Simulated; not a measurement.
Runs of the program on BaC2. It takes space group I4/mmm (No. 139, tetragonal). Conventional cell: a = 4.407 Å, b = 4.407 Å, c = 7.269 Å, α = 90.00°, β = 90.00°, γ = 90.00°. Ba (site symmetry 4/mmm) is surrounded by 10 C at 3.00 to 3.18 Å. Around C (site symmetry 4mm) lie 1 C at 1.26 Å. The cell comes from a database or a generator and needn't be the stable form of this composition.

```csv
level,cutoff (eV),share of exact exchange,screening (1/Å),gap on the mesh (eV),pressure (GPa),largest force (eV/Å)
r2SCAN0,500,0.25,-,3.94,-2.1,1.37
r2SCAN0 form with a typed share of exact exchange,500,0.5,-,5.81,-2.9,1.99
HSE06 form with a typed share of exact exchange,420,0.4,0.2,3.82,-2.4,1.41
HSE06 form with a typed share of exact exchange,420,0.15,0.2,(b),(a),0.60
r2SCAN0 form with a typed share of exact exchange,500,0.35,-,4.68,-2.4,1.62
```

Alike in all rows: task single point; potentials or basis built-in PAW; no spin polarisation; cell as given; k mesh 5 × 5 × 5; smearing fermi-dirac 0.05 eV.

**Question.** Estimate the missing entries.

**Answer.** (a) -1.2; (b) 2.54.

Caveats: odd divisions of the mesh miss points on the zone boundary, where band edges often lie, so the gap on the mesh can be too wide; spin-orbit coupling is left out, which moves the levels of the heavy elements; the PAW data sets come from PBE, with cores solved anew for the run's functional, which leaves a small shift of forces and pressure; the thresholds are loose for stress; forces of over 1 eV/Å show positions far from the minimum, so gaps and moduli don't describe the material at rest (some runs).

A k mesh can miss the band edges, and the runs leave out spin-orbit coupling on Ba.

Time and hardware: 5 timed runs behind this (inputs of 3 atoms) took 36 to 64 s of wall time each (median 54 s), on 2 threads of Arm Neoverse V1 or Intel Xeon Platinum 8259CL (Skylake/Cascade Lake). For example: r2SCAN0 single point, 55 s. Launch command: `dft run input.yaml --threads 2 --pin off --max-ram 5632MiB --backend cpu --events-out ev --progress --plain --runs-dir out`. The hosts were shared with other jobs. The program was a development build.
